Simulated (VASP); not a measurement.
HfS2, 6 atoms in the cell. The cell holds a slab with vacuum, 6 atoms: a = 3.618 Å, b = 3.618 Å, c = 23.321 Å, α = 90.00°, β = 90.00°, γ = 120.00°. 

```yaml
Program: VASP 6.6.1
Task: single point
Functional: PBE
Dispersion: D3(BJ)
Potentials_or_basis: VASP PAW PBE potentials, release 64 (S, Hf_pv)
Cutoff: 520 eV
k_mesh: 9 × 9 × 1
Occupations: gaussian, width 0.05 eV
Spin: no spin polarisation
Hubbard_terms: Hf d U = 5.0 eV
Dipole_correction: yes
Further_INCAR_settings: ALGO = Normal; EDIFF = 1e-06; NBANDS = 31
```

Potentials or basis: VASP PAW PBE potentials, release 64 (S, Hf_pv).

Run with:

```console
$ cat potpaw_PBE.64/S/POTCAR potpaw_PBE.64/Hf_pv/POTCAR > POTCAR
$ mpirun -np 1 vasp_std > vasp.out
```

Hardware: 1 thread of AMD EPYC 9R45 96-Core Processor (Zen 5) (shared host).

Task: How long does it take, and how much memory?

Result: Run time: 3.4 min on 1 thread of AMD EPYC 9R45 96-Core Processor (Zen 5), on a shared host, peak memory 0.43 GiB. Counts: scf iterations 23, k points 25.
